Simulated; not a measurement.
Mn$_{2}$Ga$_{2}$S$_{5}$: a prediction, then the measurements

Computed with DFT PBEsol, scalar-relativistic, plane waves, PAW.

Cutoff 420 eV; k points 12×12×4 on the computed 9-atom cell (Γ-centred); Gaussian smearing, width 0.10 eV; collinear spin from starting moments 4.08 4.08 0 0 0 0 0 0 0 μB.

Relaxed structure, symmetry kept:

Space group P-3m1 (No. 164). a = 3.597 Å, b = 3.597 Å, c = 15.212 Å, α = 90.00°, β = 90.00°, γ = 120.00°
```csv
atom,site,symmetry,x,y,z
Mn,2d,3m.,0.3333,0.6667,0.4097
Ga,2d,3m.,0.3333,0.6667,0.8217
S,1b,-3m.,0.0000,0.0000,0.5000
S,2d,3m.,0.3333,0.6667,0.6755
S,2d,3m.,0.3333,0.6667,0.1093
```

```json
{
 "Space group": "P-3m1 (No. 164)",
 "Volume per atom": "18.94 Å³",
 "Formation energy from the elements' standard states (uncorrected)": "-0.574 eV/atom",
 "Kohn–Sham band gap": "none (metal)",
 "Density of states at the Fermi level": "3.99 states/eV per cell",
 "Löwdin character within 0.5 eV of the Fermi level": "Mn 3d 58 %, S 3p 28 %, unprojected 5 %",
 "Bader charges (e)": "Mn (2 in the cell) 1.10, Ga (2 in the cell) 1.14, S (1 in the cell) -1.07, S (2 in the cell) -0.91, S (2 in the cell) -0.79",
 "Total moment": "8.54 μB per cell",
 "Site moments (μB; atoms counted from 1 over the whole cell)": "Mn (atom 1) 3.71, Mn (atom 2) 3.71, S (atom 5) 0.08, S (atom 6) 0.06, S (atom 7) 0.06"
}
```

Moments started parallel, and an antiferromagnetic order may lie lower. The cell holds layers, and where no dispersion correction was added their binding is poorly described.

Only this magnetic start was tried.

**What was measured.**

“Mn2Ga2S5 and Mn2Al2Se5 van der Waals Chalcogenides: A Source of Atomically Thin Nanomaterials”, 2024, pmc:11085105 reports, for a powder of Mn2Ga2S5 at 293 K: lattice constant a 3.71694 ± 0.00003 Å; lattice constant c 15.2237 ± 0.0002 Å.

A measured lattice constant a of Mn2Ga2S5 is 3.71694 Å (293 K; powder; the paper above); the calculated 3.597 Å misses it by -3.2 %. Against the measured lattice constant c of Mn2Ga2S5, 15.2237 Å (293 K; powder; the paper above), the calculated 15.212 Å is off by -0.1 %. The calculation is for 0 K without zero-point motion. The calculated magnetic order may not be the real one, and cell, gap and energy hang on it, so these differences aren't the functional's alone.

Cost: 1 run of about 8.7 core-minutes, on Intel Xeon Platinum 8259CL (Skylake/Cascade Lake) (shared hosts).